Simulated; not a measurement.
## Al: the effect of functional

Crystal: Al.

```
CELL_PARAMETERS angstrom
0.00000 2.05145 2.05145
2.05145 0.00000 2.05145
2.05145 2.05145 0.00000
ATOMIC_POSITIONS crystal
Al 0.00000 0.00000 0.00000
```

The cell isn't the ideal one: volume scaled by 1.04.

Alike in all runs:

- Program: an electronic-structure code
- Task: single point
- Potentials or basis: all-electron LAPW, scalar-relativistic
- Basis error allowed: 0.001 eV/atom
- k mesh: 11 × 11 × 11
- Occupations: fermi-dirac, width 0.05 eV
- Spin: no spin polarisation

**Question.** One run gave: pressure -4.6 GPa. Which functional did it use?
A. PBEsol
B. r2SCAN
C. LDA

**Answer.** A.

```tsv
functional	cutoff	pressure (GPa)
LDA	126 eV (chosen from the basis error)	-6.1
PBEsol	125 eV (chosen from the basis error)	-4.6
r2SCAN	125 eV (chosen from the basis error)	-6.0
```

Wall time of the runs: PBEsol single point, 2 s; LDA single point, 2.1 s; r2SCAN single point, 4.2 s. They ran on one thread of AMD EPYC 7R43 (Zen 3). Each time covers all that its run computed. The hosts were shared, and the program was a development build.
